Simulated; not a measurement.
The system is YN.

```
Y N
1.0
     0.00000    2.43850    2.43850
     2.43850    0.00000    2.43850
     2.43850    2.43850    0.00000
Y N
1 1
Direct
  0.00000 0.00000 0.00000
  0.50000 0.50000 0.50000
```

Base run:

| Item | Value |
| --- | --- |
| Program | unnamed code |
| Functional | PBEsol |
| Potentials or basis | all-electron LAPW, scalar-relativistic |
| Cutoff | 246 eV (chosen from the basis error) |
| Basis error allowed | 0.001 eV/atom |
| k mesh | 9 × 9 × 9 |
| Occupations | fermi-dirac, width 0.05 eV |
| Spin | no spin polarisation |
| Hubbard terms | Y d U = 4 eV |

Its results: band gap on the k mesh 1.03 eV, indirect (least direct gap 1.48 eV); pressure 4.7 GPa.

Task: After a change of settings the same cell gave: band gap on the k mesh 0.56 eV, indirect (least direct gap 0.99 eV); pressure 1.2 GPa. Which change was it?
A. hubbard terms from Y d U = 4 eV to Y d U = 6 eV
B. hubbard terms from Y d U = 4 eV to none
C. k mesh from 9 × 9 × 9 to 7 × 7 × 7; hubbard terms from Y d U = 4 eV to none
D. hubbard terms from Y d U = 4 eV to Y d U = 2 eV

Result: D.

Caveats: U is the effective U less J, on atomic orbitals that reach past the spheres; an odd mesh through Γ misses points on the zone boundary, where band edges often lie.

Cost: 6 timed runs behind this (inputs of 2 atoms) took 4.3 to 7 s of wall time each (median 5.9 s), on one thread of Arm Neoverse V1 or Intel Xeon Platinum 8488C (Sapphire Rapids). Of these: PBEsol band structure, 7 s. The hosts were shared, so the times are rough. The program was a development build.
